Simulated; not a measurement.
**AlAs: stiffness from a series of strains**

```yaml
crystal:
  lattice:
    - [0.00000, 2.83040, 2.83040]
    - [2.83040, 0.00000, 2.83040]
    - [2.83040, 2.83040, 0.00000]
  atoms:
    - { symbol: Al, position: [0.00000, 0.00000, 0.00000] }
    - { symbol: As, position: [0.75000, 0.75000, 0.75000] }
```

Atom numbers follow the list: Al1, As2.

The cell is COD entry 1540257, as deposited and not checked against the literature; nothing was relaxed.

The calculation used DFT, PBE, all-electron LAPW, scalar-relativistic.

Settings: a Γ-centred 10×10×10 k mesh, Fermi–Dirac smearing of 0.05 eV, basis error target 0.5 meV/atom, no spin polarisation.

The strain is applied along the Cartesian axes of the cell as listed (the other components stay zero). Fractional coordinates are held (clamped ions).

σ is the change of stress from the unstrained cell, whose pressure is 2.57 GPa (positive in compression); in σ tension is positive, so slopes are stress–strain coefficients at that pressure.

Only quantities that a quadratic follows smoothly over the whole series are listed; rougher ones are left out.

```tsv
εzz	σzz (GPa)	σxx (GPa)
-0.0300	-3.49	-1.99
-0.0200	-2.31	-1.28
-0.0100	-1.15	-0.62
0.0000	0.00	0.00
0.0200	2.24	1.11
0.0300	3.33	1.61
```

Task: Fit the series and read off the stiffness at zero strain.

Result: Least-squares fits y = p0 + p1 x + p2 x² to the rows give σzz (GPa): p1 = 114, p2 = -87; σxx (GPa): p1 = 59.9, p2 = -210. So C11 = 114 GPa and C12 = 60 GPa, which gives B = (C11 + 2 C12)/3 = 78 GPa.

Task: One run, at εzz = 0.0100, is withheld. Predict its row.

Result: The fits give 1.13, 0.58; the run gave 1.13, 0.58.

Time and hardware: 7 timed runs behind this (inputs of 2 atoms) took 16 to 30 s of wall time each (median 26 s), on one thread of Intel Xeon Platinum 8488C (Sapphire Rapids), where recorded. Launch command of the longest: `dft run input.yaml --threads 1 --pin off --max-ram 3072MiB --backend cpu --events-out ev --progress --plain --runs-dir out`. Some hosts were shared, so the times are rough. The program was a development build.
